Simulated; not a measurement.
# AsP (R3m): convergence with wavefunction cutoff

Aim: find how far wavefunction cutoff must go before the results for AsP settle, at PBEsol. This setting moves, with any that are tied to it; all else stays.

Everything below comes from runs of the program. Logs are shortened: lines on timing, memory, paths and dates and some standing lists are left out, and cuts for length are marked.

## (1) The structure

The structure is trigonal, space group R3m (No. 160). The conventional cell has a = 3.685 Å, b = 3.685 Å, c = 9.979 Å, α = 90.00°, β = 90.00°, γ = 120.00°. As (site symmetry 3m) is surrounded by 3 P at 2.45 Å. Around P (site symmetry 3m) lie 3 As at 2.45 Å.

The cell comes from a database or a generator and needn't be the stable form of this composition.

## (2) With wavefunction cutoff 200 eV

The input, input.yaml:

```yaml
crystal:
  lattice:
    - [1.8426322155, 1.0638442056, 3.3262746275]
    - [-1.8426322155, 1.0638442056, 3.3262746275]
    - [0.0, -2.1276884113, 3.3262746275]
  atoms:
    - { symbol: As, position: [0.772523, 0.772523, 0.772523] }
    - { symbol: P, position: [0.227477, 0.227477, 0.227477] }
hamiltonian:
  xc: pbesol
  pseudopotentials: { kind: paw }
kpoints:
  mp_grid: { grid: [7, 7, 7] }
scf:
  occupations: { method: cold, width: 0.1 }
output:
  forces: true
  stress: true
  eigenvalues: true
basis:
  ecutwfc: "200 eV"
```

Potentials or basis: built-in PAW.

The run is started by

```bash
> dft run input.yaml --threads 2 --pin off --max-ram 5632MiB --backend cpu --events-out ev --progress --plain --runs-dir out
```

It took 1.4 s on 2 threads of Intel Xeon at 2.50GHz (Skylake/Cascade Lake), shared host; peak memory 0.3 GiB.

What came out:

| Property | Result |
| --- | --- |
| Free energy | -5547.7472 eV |
| Pressure | -3.3 GPa |
| Largest force | 0.113 eV/Å |
| Band gap on the k mesh | 0.22 eV, indirect (least direct gap 0.75 eV) |

## (3) With wavefunction cutoff 250 eV

Edit input.yaml of step 2 so:

```diff
@@ -20,2 +20,2 @@
 basis:
-  ecutwfc: "200 eV"
+  ecutwfc: "250 eV"
```

Potentials or basis: built-in PAW.

The run is started by

```bash
> dft run input.yaml --threads 2 --pin off --max-ram 5632MiB --backend cpu --events-out ev --progress --plain --runs-dir out
```

It took 1.7 s on 2 threads of Intel Xeon at 2.50GHz (Skylake/Cascade Lake), shared host; peak memory 0.31 GiB.

What came out:

```
Free energy            : -5552.1402 eV
Pressure               : -3.6 GPa
Largest force          : 0.113 eV/Å
Band gap on the k mesh : 0.24 eV, indirect (least direct gap 0.74 eV)
```

## (4) With wavefunction cutoff 300 eV

Edit input.yaml of step 3 so:

```diff
@@ -20,2 +20,2 @@
 basis:
-  ecutwfc: "250 eV"
+  ecutwfc: "300 eV"
```

The run is started by

```bash
> dft run input.yaml --threads 2 --pin off --max-ram 5632MiB --backend cpu --events-out ev --progress --plain --runs-dir out
```

Run time: 1.9 s. Hardware: 2 threads of Intel Xeon at 2.50GHz (Skylake/Cascade Lake), shared host; peak memory 0.32 GiB.

Results:

```yaml
Free_energy: -5552.8873 eV
Pressure: -3.6 GPa
Largest_force: 0.074 eV/Å
Band_gap_on_the_k_mesh: 0.24 eV, indirect (least direct gap 0.74 eV)
```

## (5) With wavefunction cutoff 350 eV

Edit input.yaml of step 4 so:

```diff
@@ -20,2 +20,2 @@
 basis:
-  ecutwfc: "300 eV"
+  ecutwfc: "350 eV"
```

The run is started by

```bash
> dft run input.yaml --threads 2 --pin off --max-ram 5632MiB --backend cpu --events-out ev --progress --plain --runs-dir out
```

Wall time 2.1 s (2 threads of Intel Xeon at 2.50GHz (Skylake/Cascade Lake), shared host); peak memory 0.33 GiB.

Results:

| Item | Value |
| --- | --- |
| Free energy | -5552.9823 eV |
| Pressure | -3.6 GPa |
| Largest force | 0.073 eV/Å |
| Band gap on the k mesh | 0.23 eV, indirect (least direct gap 0.74 eV) |

## (6) With wavefunction cutoff 400 eV

Edit input.yaml of step 5 so:

```diff
@@ -20,2 +20,2 @@
 basis:
-  ecutwfc: "350 eV"
+  ecutwfc: "400 eV"
```

Potentials or basis: built-in PAW.

The run is started by

```bash
> dft run input.yaml --threads 2 --pin off --max-ram 5632MiB --backend cpu --events-out ev --progress --plain --runs-dir out
```

It took 2.5 s on 2 threads of Intel Xeon at 2.50GHz (Skylake/Cascade Lake), shared host; peak memory 0.34 GiB.

It converged, with:

| Item | Value |
| --- | --- |
| Free energy | -5552.9932 eV |
| Pressure | -3.6 GPa |
| Largest force | 0.077 eV/Å |
| Band gap on the k mesh | 0.23 eV, indirect (least direct gap 0.74 eV) |

## (7) With wavefunction cutoff 450 eV

Edit input.yaml of step 6 so:

```diff
@@ -20,2 +20,2 @@
 basis:
-  ecutwfc: "400 eV"
+  ecutwfc: "450 eV"
```

The run is started by

```bash
> dft run input.yaml --threads 2 --pin off --max-ram 5632MiB --backend cpu --events-out ev --progress --plain --runs-dir out
```

Wall time 2.8 s (2 threads of Intel Xeon at 2.50GHz (Skylake/Cascade Lake), shared host); peak memory 0.35 GiB.

It converged, with:

* Free energy: -5552.9944 eV
* Pressure: -3.6 GPa
* Largest force: 0.077 eV/Å
* Band gap on the k mesh: 0.23 eV, indirect (least direct gap 0.74 eV)

## (8) With wavefunction cutoff 500 eV

Edit input.yaml of step 7 so:

```diff
@@ -20,2 +20,2 @@
 basis:
-  ecutwfc: "450 eV"
+  ecutwfc: "500 eV"
```

The run is started by

```bash
> dft run input.yaml --threads 2 --pin off --max-ram 5632MiB --backend cpu --events-out ev --progress --plain --runs-dir out
```

Wall time 3 s (2 threads of Intel Xeon at 2.50GHz (Skylake/Cascade Lake), shared host); peak memory 0.36 GiB.

The run converged. Its results:

* Free energy: -5552.9949 eV
* Pressure: -3.6 GPa
* Largest force: 0.077 eV/Å
* Band gap on the k mesh: 0.23 eV, indirect (least direct gap 0.74 eV)

## (9) With wavefunction cutoff 600 eV

Edit input.yaml of step 8 so:

```diff
@@ -20,2 +20,2 @@
 basis:
-  ecutwfc: "500 eV"
+  ecutwfc: "600 eV"
```

Potentials or basis: built-in PAW.

The run is started by

```bash
> dft run input.yaml --threads 2 --pin off --max-ram 5632MiB --backend cpu --events-out ev --progress --plain --runs-dir out
```

Wall time 3.9 s (2 threads of Intel Xeon at 2.50GHz (Skylake/Cascade Lake), shared host); peak memory 0.39 GiB.

It converged, with:

| Quantity | Value |
| --- | --- |
| Free energy | -5552.9954 eV |
| Pressure | -3.6 GPa |
| Largest force | 0.077 eV/Å |
| Band gap on the k mesh | 0.23 eV, indirect (least direct gap 0.74 eV) |

## (10) With wavefunction cutoff 800 eV

Edit input.yaml of step 9 so:

```diff
@@ -20,2 +20,2 @@
 basis:
-  ecutwfc: "600 eV"
+  ecutwfc: "800 eV"
```

Potentials or basis: built-in PAW.

The run is started by

```bash
> dft run input.yaml --threads 2 --pin off --max-ram 5632MiB --backend cpu --events-out ev --progress --plain --runs-dir out
```

The program printed:

```text
Warning: RAYON_NUM_THREADS=2 ignored (pool sized by the plan → 2); use --threads N
Engine: dft, x86_64-unknown-linux-gnu
Pseudopotentials: kind: paw
Pseudopotential: As, paw, valence charge 15, recommended cutoff 420 eV (normal), As.paw
Pseudopotential: P, paw, valence charge 5, recommended cutoff 420 eV (normal), P.paw
Functional definition: PBEsol
  exchange = pbesol_x
  correlation = pbesol_c
Crystal: 2 atoms, lattice volume = 39.122 Å³
Basis set: ecut = 800 eV, 2037 PW (Γ), exchange–correlation on 80×80×80 points (8 copies of the dense FFT grid, shifted against one another)
Bands: 14, of which v1, the nominal top of the filled ones, is band 10 counted from 1 (9 counted from 0)
Symmetry: 6 space group operations
Space group: R3m (ITA 160), of the structure as read, at distance tolerance 3.4e-5 Å
k-points: 44 of 343 (time reversal used)
Non-local potential: As, projectors of the file, l = 0: 2, l = 1: 2, l = 2: 3, l = 3: 1
Non-local potential: P, projectors of the file, l = 0: 2, l = 1: 2, l = 2: 2
PAW form: soft (Blöchl's): semilocal exchange-correlation on the pseudo side does not see the compensation charge
PAW frozen core: As, regenerated for the run's functional, and the local potential with it (the file was generated under x = pbe(κ = 0.804, μ = 0.2195149727645171), c = pbe(β = 0.06672455060314922))
PAW frozen core: P, regenerated for the run's functional, and the local potential with it (the file was generated under x = pbe(κ = 0.804, μ = 0.2195149727645171), c = pbe(β = 0.06672455060314922))
PAW one-centre angular grid: As, 590 points (default); XC on 64 Gauss nodes
PAW one-centre angular grid: P, 110 points (default); XC on 64 Gauss nodes
Initial density: superposition of atomic densities (neutral atoms: chi_scale 0, normalization atom), corrected by the library's trained network
Initial wavefunctions: pseudopotential atomic-orbital guess
Functional: x = pbesol(κ = 0.804, μ = 0.12345679012345678), c = pbesol(β = 0.046)
SCF iter   1: F=—  HF=-5552.998108 eV  |F-HF|=—  |Δ(HF+E_count)|=         —  Δρ=3.43e-3  dr2=6.82e-3  ethr=1.77e-3  ⟨swp⟩=5.9  Hψ=3676  notcnv=0
preconditioner: auto → none  [insulator: Δε(μ)=0.230 eV  Ē_g=10.216 eV  σ=0.100 eV  W_gap=0.92  n_scr=14 (ndim 8)  ℏωp=18.8 eV  f_vac=0.000  D(μ)=0.16/eV (n_scr^D=0)  ε∞_Penn≈4.4]
SCF iter   2: F=—  HF=-5552.996013 eV  |F-HF|=—  |Δ(HF+E_count)|=   2.09e-3  S|Δr|=    0.00e0  Δρ=1.82e-3  dr2=2.01e-3  ethr=3.41e-5  ⟨swp⟩=2.0  Hψ=1112  notcnv=0
[... 8 lines left out ...]
Stability not checked: this state was not tested for a lower state beside it, because cold or Methfessel-Paxton smearing, or corrected tetrahedra, fill the levels in a way that the test cannot read (fill_not_monotonic; see scf.lower_state_search)
Free energy (F): -5552.995554 eV
Harris-Foulkes:  -5552.995554 eV  (|F-HF|=6.91e-9)
Internal energy: -5552.996153 eV  (E = F + TS)
E sigma→0 (E₀):  -5552.995754 eV
Entropy (-TS):   0.000599 eV (0.300 meV/atom)
Fermi energy:    9.692039 eV
Step filling:    the computed levels leave a gap of 0.2343 eV = 2.3 smearing widths at the electron count; against every level under it full and every level over it empty, smearing changes F+E_penalty+E_count by +0.371 meV and its σ→0 estimate by +0.172 meV
--- Per-component energies (eV) ---
  E_band       = -234.669152
  E_kinetic    = 170.641192
  E_local      = -1882.424718  (includes V_loc(G=0)·N_el)
  E_nonlocal   = -634.156903
  E_hartree    = 1013.126633
  E_xc         = -138.972898
  E_vxc        = -138.986689  (∫ρ·V_xc dr)
  E_paw        = -2346.668214  (= ΣΔE_a)
  E_vpaw       = 224.006982  (= ΣTr[D̂ρ^β])
  E_aug_tail   = -0.000003  (compensation charges beyond the density's cutoff)
  E_ewald      = -1735.553768
  E_core_change = 1.012525  (= ΣΔE_core)
  E_smearing   = 0.000599  (= −TS)
  E_closure    = 0.000000  (closes the sum)
  Σ components = -5552.995554   (vs F -5552.995554, Δ=0.00e0)
--- Forces (eV/Å), atoms counted from 1 ---
  atom   1  As    -0.00000000    -0.00000000     0.07699011
  atom   2  P     -0.00000000     0.00000000    -0.07698273
  max |Σ_I F_I| component: 7.38e-6 eV/Å
--- Stress (GPa, compression-positive) ---
       -3.735244       0.000000      -0.000000
        0.000000      -3.735244      -0.000000
       -0.000000      -0.000000      -3.385250
  P = ⅓ Tr σ = -3.6186 GPa (-36.186 kbar)
--- Band table (eV; the first three rows and the last of 44) ---
  k-point 0: bands = ["-26.6785", "-26.6785", "-26.6525", "-26.6525", "-26.6437", "-5.4476", "4.8700", "7.2710", "7.4641", "7.4641", "11.3988", "12.6369", "12.6369", "16.0282"]
  k-point 1: bands = ["-26.6785", "-26.6778", "-26.6527", "-26.6527", "-26.6432", "-5.1613", "3.6308", "7.1584", "7.2909", "7.8914", "11.5978", "12.3327", "12.3329", "15.0286"]
  k-point 2: bands = ["-26.6787", "-26.6762", "-26.6529", "-26.6529", "-26.6422", "-4.3173", "1.3899", "6.9744", "6.9948", "8.5347", "10.7803", "11.2719", "11.4580", "16.0327"]
  k-point 43: bands = ["-26.6788", "-26.6780", "-26.6519", "-26.6516", "-26.6426", "-3.6235", "-0.1115", "5.5310", "7.0819", "8.8482", "10.9543", "11.2533", "13.2665", "17.1941"]
```

It took 5.2 s on 2 threads of Intel Xeon at 2.50GHz (Skylake/Cascade Lake), shared host; peak memory 0.43 GiB.

Results:

- Free energy: -5552.9956 eV
- Pressure: -3.6 GPa
- Largest force: 0.077 eV/Å
- Band gap on the k mesh: 0.23 eV, indirect (least direct gap 0.74 eV)

## (11) Summary

```csv
wavefunction cutoff,"energy less the tightest run, at zero smearing (meV/atom)",pressure (GPa),largest force (eV/Å),gap on the mesh (eV),SCF cycles,CPU time (s),peak memory (GiB)
200 eV,2624.22,-3.29,0.113,0.224,7,2.3,0.3
250 eV,427.69,-3.63,0.113,0.236,6,2.9,0.31
300 eV,54.13,-3.58,0.074,0.235,6,3.1,0.32
350 eV,6.63,-3.60,0.073,0.235,6,3.8,0.33
400 eV,1.20,-3.61,0.077,0.234,6,4.5,0.34
450 eV,0.60,-3.62,0.077,0.234,6,5,0.35
500 eV,0.35,-3.62,0.077,0.234,6,5.5,0.36
600 eV,0.06,-3.62,0.077,0.234,6,7.2,0.39
800 eV,0.00,-3.62,0.077,0.234,6,9.7,0.43
```

Against the tightest run, the energy stays within 1 meV/atom from 450 eV on; the pressure stays within 0.1 GPa from 250 eV on; the largest force stays within 0.005 eV/Å from 300 eV on; the gap on the mesh stays within 0.01 eV from 250 eV on. The tightest run that finished is the yardstick and may itself not be fully converged.

Caveats: odd divisions of the mesh miss points on the zone boundary, where band edges often lie, so the gap on the mesh can be too wide; the PAW data sets come from PBE, with cores solved anew for the run's functional, which leaves a small shift of forces and pressure.
